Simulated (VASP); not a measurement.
Here is a VASP 6.6.1 calculation.

The input INCAR:

```
SYSTEM = CuCl2
ALGO = Normal
CSHIFT = 0.1
EDIFF = 1E-7
ENCUT = 520
GGA = PE
ISIF = 2
ISMEAR = 0
LASPH = .True.
LCHARG = .False.
LOPTICS = .True.
LREAL = .False.
LWAVE = .False.
NBANDS = 36
NEDOS = 2000
NELM = 80
PREC = Accurate
SIGMA = 0.02
```

KPOINTS

```
k-points
0
Gamma
  8 8 8
  0 0 0
```

POSCAR

```
CuCl2
1.0
   -2.2548590000      2.2548590000      6.8599030000
    2.2548590000     -2.2548590000      6.8599030000
    2.2548590000      2.2548590000     -6.8599030000
Cu Cl
1 2
Direct
    0.0000000000      0.0000000000      0.0000000000
    0.0000000000      0.5000000000      0.5000000000
    0.5000000000      0.0000000000      0.5000000000
```

Potentials or basis: VASP PAW PBE potentials, release 64 (Cu, Cl).

Launch:

```console
$ cat potpaw_PBE.64/Cu/POTCAR potpaw_PBE.64/Cl/POTCAR > POTCAR
$ mpirun -np 1 vasp_std > vasp.out
```

Predict the band gap on the k mesh.

none (metal or under the smearing width).

What does it give for the pressure?

0.3 GPa.

Stress tensor (GPa, compression positive):
```
 0.45  0.00  0.00
 0.00  0.45  0.00
 0.00  0.00 -0.04
```

Caveat: an odd number of electrons without spin polarisation forces a metal; a magnetic or distorted state may lie lower; the run has no spin polarisation; semilocal functionals often make such compounds metallic where correlation or magnetic order opens a gap, which also shifts bond lengths. With open d or f shells a metallic result of PBE can be an artefact of self-interaction; +U or a hybrid may open a gap.

The VASP run behind this (3 atoms in its input) took 11 min on one MPI rank of Intel Xeon Platinum 8259CL (Skylake/Cascade Lake). The host was shared, so the time is rough.
